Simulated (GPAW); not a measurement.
# GaP (P6_3mc) in GPAW: single point with LDA

Aim: the single point of GaP with LDA.

All numbers are computed with GPAW 26.7.0; they aren't measurements. Logs are shortened: lines on timing, memory, paths and dates and some standing lists are left out, and cuts for length are marked. The log counts tension as positive stress, the text compression.

**1. The structure**

It takes space group P6_3mc (No. 186, hexagonal). Conventional cell: a = 3.842 Å, b = 3.842 Å, c = 6.333 Å, α = 90.00°, β = 90.00°, γ = 120.00°. Ga (site symmetry 3m) has 4 P at 2.36 to 2.37 Å as nearest neighbours. Around P (site symmetry 3m) lie 4 Ga at 2.36 to 2.37 Å.

Measurements of this composition are mostly on another form, of space group No. 216.

**2. Single point, LDA**

Contents of run.py:

```python
from ase import Atoms
from ase.dft.bandgap import bandgap
from ase.io import write
from ase.units import GPa
from gpaw import GPAW, PW

atoms = Atoms(['Ga', 'Ga', 'P', 'P'],
              cell=[[3.8417188846, 0.0, 0.0],
                    [-1.9208594423, 3.3270261483, 0.0],
                    [0.0, 0.0, 6.33293273]],
              scaled_positions=[[0.3333333333, 0.6666666667, 0.00005449],
                                [0.6666666667, 0.3333333333, 0.50005449],
                                [0.3333333333, 0.6666666667, 0.37394551],
                                [0.6666666667, 0.3333333333, 0.87394551]],
              pbc=True)

calc = GPAW(mode=PW(500),
            xc='LDA',
            kpts={'size': (7, 7, 4), 'gamma': True},
            occupations={'name': 'fermi-dirac', 'width': 0.05},
            nbands=18,
            maxiter=120,
            txt='gpaw.txt')
atoms.calc = calc
energy = atoms.get_potential_energy()
forces = atoms.get_forces()
stress = atoms.get_stress()
calc.write('gs.gpw')
write('result.traj', atoms)
print(f'Energy: {energy:.6f} eV')
print('Forces (eV/A):')
print(forces.round(4))
print('Stress (GPa):', (stress / GPa).round(3))
print('Fermi level:', round(calc.get_fermi_level(), 4), 'eV')
print(f'Gap: {bandgap(calc)[0]:.4f} eV, direct: {bandgap(calc, direct=True)[0]:.4f} eV')
```

Potentials or basis: the program's PAW data sets (release 1.2.1) made for this functional, pw.

Launch:

```sh
OMP_NUM_THREADS=1 python run.py
```

gpaw.txt:

```text
__  _  _
 | _ |_)|_||  |
 |__||  | ||/\| - 26.7.0

Input parameters:
  mode=PW(ecut=500.0),
  kpts=MonkhorstPack(size=(7, 7, 4), gamma=True),
  maxiter=120,
  nbands=18,
  occupations=Occupations(name='fermi-dirac', width=0.05),
  xc=XC(name='LDA')

Diagonalizing LCAO Hamiltonian
Converting LCAO to pw mode

            P

            Ga
        P

        Ga

Atoms  # Å, Bohr magnetons
|   | symbol |         x |        y |        z |    initial magnetic moments |
|---|--------|-----------|----------|----------|-----------------------------|
| 0 |     Ga | -0.000000 | 2.218017 | 0.000345 | ( 0.0000,  0.0000,  0.0000) |
| 1 |     Ga |  1.920859 | 1.109009 | 3.166811 | ( 0.0000,  0.0000,  0.0000) |
| 2 |      P | -0.000000 | 2.218017 | 2.368172 | ( 0.0000,  0.0000,  0.0000) |
| 3 |      P |  1.920859 | 1.109009 | 5.534638 | ( 0.0000,  0.0000,  0.0000) |

Unit cell  # Å
| periodic |         x |        y |        z |  lengths |     angles |
|----------|-----------|----------|----------|----------|------------|
|      yes |  3.841719 | 0.000000 | 0.000000 | 3.841719 |  90.000000 |
|      yes | -1.920859 | 3.327026 | 0.000000 | 3.841719 |  90.000000 |
|      yes |  0.000000 | 0.000000 | 6.332933 | 6.332933 | 120.000000 |

Number of symmetries: 6
Symmetry operations  # r_c * U_cc + t_c -> r_c
|   | kind |            matrix            |
|---|------|------------------------------|
| 0 |  σ   |  1, 1, 0,  0,-1, 0,  0, 0, 1 |
| 1 |  E   |  1, 0, 0,  0, 1, 0,  0, 0, 1 |
| 2 |  C3  |  0, 1, 0, -1,-1, 0,  0, 0, 1 |
| 3 |  σ   |  0,-1, 0, -1, 0, 0,  0, 0, 1 |
| 4 |  σ   | -1, 0, 0,  1, 1, 0,  0, 0, 1 |
| 5 |  C3  | -1,-1, 0,  1, 0, 0,  0, 0, 1 |

BZ-sampling:
  Number of BZ points: 196
  Number of IBZ points: 28

  Monkhorst-Pack size: [7, 7, 4]
  Monkhorst-Pack shift: [0.0, 0.0, 0.125]

K-points  # in reciprocal-cell coordinates
|     |                                coordinates |     weight |
|-----|--------------------------------------------|------------|
|   0 | (  0.00000000,   0.00000000,   0.00000000) | 0.00510204 |
|   1 | (  0.00000000,   0.00000000,   0.25000000) | 0.01020408 |
|   2 | (  0.00000000,   0.00000000,   0.50000000) | 0.00510204 |
|   3 | (  0.14285714,   0.00000000,  -0.25000000) | 0.03061224 |
|   4 | (  0.14285714,   0.00000000,   0.00000000) | 0.03061224 |
|   5 | (  0.14285714,   0.00000000,   0.25000000) | 0.03061224 |
|   6 | (  0.14285714,   0.00000000,   0.50000000) | 0.03061224 |
|   7 | (  0.28571429,  -0.14285714,   0.00000000) | 0.03061224 |
|   8 | (  0.28571429,  -0.14285714,   0.25000000) | 0.06122449 |
|   9 | (  0.28571429,  -0.14285714,   0.50000000) | 0.03061224 |
| ... |                                            |            |
|  27 | (  0.42857143,   0.42857143,   0.50000000) | 0.03061224 |

Plane wave coefficients: 2070
Cutoff: 500.0 eV

Spin-components: 1 (collinear spins)
Bands:           18
Projectors:      20
Spin-degeneracy: 2
Datatype:        complex128

Parallelization:
  kpt:    1
  domain: 1
  band:   1

Density:
  Valence electrons: 16.0
  Components: 1
  Grid points: [20 20 35]
  Charge: 0.0  # |e|

Potential:
  Grid points: [20 20 35]

species:
  Ga:
    name:    Gallium
    Z:       31.0
    valence: 3
    core:    28
    charge:  0.0  # [|e|]
    compensation charges:
      type: gauss
      rc: 0.37  # [Å]
      lmax: 2
    cutoffs:
      filter: 2.06  # [Å]
      core: 4.17  # [Å]
    projectors
    | kind |    occ | energy [eV] | rcut [Å] |
    |------|--------|-------------|----------|
    |   4s |  2.000 |      -9.167 |    1.164 |
    |   4p |  1.000 |      -2.734 |    1.164 |
    |    s |        |      18.045 |    1.164 |
    |    p |        |      24.478 |    1.164 |
    |    d |        |       0.000 |    1.164 |

    Using partial waves for Ga as LCAO basis

  P:
    name:    Phosphorus
    Z:       15.0
    valence: 5
    core:    10
    charge:  0.0  # [|e|]
    compensation charges:
      type: gauss
      rc: 0.30  # [Å]
      lmax: 2
    cutoffs:
      filter: 1.69  # [Å]
      core: 1.81  # [Å]
    projectors
    | kind |    occ | energy [eV] | rcut [Å] |
    |------|--------|-------------|----------|
    |   3s |  2.000 |     -14.015 |    0.953 |
    |   3p |  3.000 |      -5.596 |    0.953 |
    |    s |        |      13.197 |    0.953 |
    |    p |        |      21.615 |    0.953 |
    |    d |        |       0.000 |    0.953 |

    Using partial waves for P as LCAO basis

Reference energy: -124161.323821  # eV

eigensolver:
  PPCG
  Converge bands: occupied
  niter=2

density mixing:
  MSR1-Mixer
  Pratt-step length: 0.05
  Maximum mixing coefficient: 0.75
  Old densities: 10
  SVD Regularization: 0.005
  Good broyden scale: 1.0
  Trust region scale: 1.0
  Backstep threshold: 4.0
  History deletion threshold: 6.0
  Fourier metric: weight=20.0, sigma=0.015

occupation numbers:
  Fermi-Dirac:
    width: 0.0500  # eV

poisson solver:
  ecut: 4000.0  # eV

xc functional:
  name: None

convergence criteria:
- Maximum [total energy] change in last 3 cyles: 0.0005 eV / valence electron
- Maximum integral of absolute [dens]ity change: 0.0001 electrons / valence electron
- Maximum integral of absolute [eigenst]ate change: 4e-08 eV^2 / valence electron
maximum number of iterations: 120

SCF iterations
|iter     | |      energy | eigst |  dens |
|---------|-|-------------|-------|-------|
|iter:   1| |  -21.114746 | -0.27 |       |
|iter:   2| |  -21.045386 | -2.25 | -0.85 |
|iter:   3| |  -20.692466 | -1.87 | -0.88 |
|iter:   4| |  -20.686183 | -3.26 | -1.54 |
|iter:   5| |  -20.686112c| -4.42 | -2.12 |
|iter:   6| |  -20.686162c| -5.76 | -2.74 |
|iter:   7| |  -20.686161c| -6.72 | -3.65 |
|iter:   8| |  -20.686160c| -7.70c| -3.95 |
|iter:   9| |  -20.686160c| -8.32c| -4.58c|

Converged in 9 steps
Energy contributions relative to reference atoms: (reference = -124161.323821)

Energy contributions:
  Kinetic:          48.251183
  Coulomb:         -42.642509
  Zero:              0.026678
  External:          0.000000
  Xc:              -26.321513
  Entropy:          -0.000000
  Spinorbit:         0.000000
  ----------------------------
  Free energy:     -20.686160
  Extrapolated:    -20.686160

dipole moment: (-0.000033, -0.000044, -12.742272)  # |e|*Ang

Fermi level: 5.452
Eigenvalues  # (at kpt = [0.000, 0.000, 0.000])
| band index |      eig [eV] | occ [0-2] |
|------------|---------------|-----------|
|          0 |        -7.790 |     2.000 |
|          1 |        -5.857 |     2.000 |
|          2 |        -1.985 |     2.000 |
|          3 |         3.564 |     2.000 |
|          4 |         3.564 |     2.000 |
|          5 |         4.628 |     2.000 |
[... 8 lines left out ...]
|         14 |        10.294 |     0.000 |
|         15 |        12.693 |     0.000 |
|        ... |               |           |
|         17 |        12.948 |     0.000 |

Gap: 1.247 eV
Transition (v -> c):
  (s=0, k=0, n=7, [0.00, 0.00, 0.00]) -> (s=0, k=0, n=8, [0.00, 0.00, 0.00])
No difference between direct/indirect transitions

Forces  # eV/Ang
|        x |        y |        z |
|----------|----------|----------|
|  0.00000 | -0.00000 |  0.00118 |  # Ga   0
|  0.00000 |  0.00000 |  0.00116 |  # Ga   1
|  0.00000 |  0.00000 | -0.00126 |  # P    2
| -0.00000 |  0.00000 | -0.00112 |  # P    3

Stress tensor  # eV/Ang^3
|         x |         y |        z |
|-----------|-----------|----------|
|  0.004635 | -0.000000 | 0.000000 |
| -0.000000 |  0.004635 | 0.000000 |
|  0.000000 |  0.000000 | 0.005228 |

# Writing to gs.gpw (mode='')
```

Run time: 13 s. Hardware: 1 thread of Arm Neoverse V2, shared host; peak memory 0.17 GiB.

Results:

- Free energy: -20.6862 eV
- Pressure: -0.8 GPa
- Band gap on the k mesh: 1.25 eV, direct

Caveat: the cutoff is short for stress and forces, so pressures can be off by a GPa or more; an odd mesh through Γ misses points on the zone boundary, where band edges often lie.
